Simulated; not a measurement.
# Random displacements in BAs

Method: DFT PBE, scalar-relativistic, plane waves, PAW. Cutoff 420 eV, Γ-centred 6×6×6 k-points, Gaussian smearing of 0.05 eV. No spin polarisation. Energies are free energies at this smearing, counted from the undisturbed cell; pressure is positive in compression.

Reference structure (relaxed at this level):

```
CELL_PARAMETERS angstrom
4.80882 0.00000 0.00000
0.00000 -4.80882 0.00000
0.00000 0.00000 -4.80882
ATOMIC_POSITIONS crystal
B 0.00000 0.00000 0.00000
B 0.50000 0.50000 0.00000
B 0.50000 0.00000 0.50000
B 0.00000 0.50000 0.50000
As 0.75000 0.75000 0.75000
As 0.25000 0.25000 0.75000
As 0.25000 0.75000 0.25000
As 0.75000 0.25000 0.25000
```

After a displacement of all atoms with no net shift, the run gives ΔE = 10.0 meV/atom; stress (xx, yy, zz, yz, xz, xy; compression positive) (0.15, 0.21, 0.20, -0.28, -0.61, 0.64) GPa; gap on the mesh 1.05 eV.

```csv
atom,Fx (eV/Å),Fy,Fz
B1,-0.426,-0.310,0.496
B2,-0.164,-0.285,-0.229
B3,0.340,0.046,0.507
B4,-0.196,-0.530,0.320
As5,0.624,-0.186,-0.117
As6,-0.298,0.187,0.010
As7,0.527,0.724,-0.740
As8,-0.407,0.353,-0.246
```

(1) Which displacements (Å, in the unstrained cell) and strain were applied?

Results:

(1)
| atom | ux | uy | uz |
| --- | --- | --- | --- |
| B1 | 0.00 | 0.02 | 0.00 |
| B2 | 0.02 | 0.01 | 0.00 |
| B3 | -0.03 | -0.01 | -0.01 |
| B4 | 0.03 | 0.02 | -0.02 |
| As5 | -0.04 | 0.02 | 0.02 |
| As6 | 0.02 | 0.00 | -0.02 |
| As7 | -0.02 | -0.03 | 0.03 |
| As8 | 0.03 | -0.01 | 0.00 |
The cell is not strained.

Cost: 1 run of about 0.34 core-minutes, on Intel Xeon 6975P-C (Granite Rapids) (shared hosts).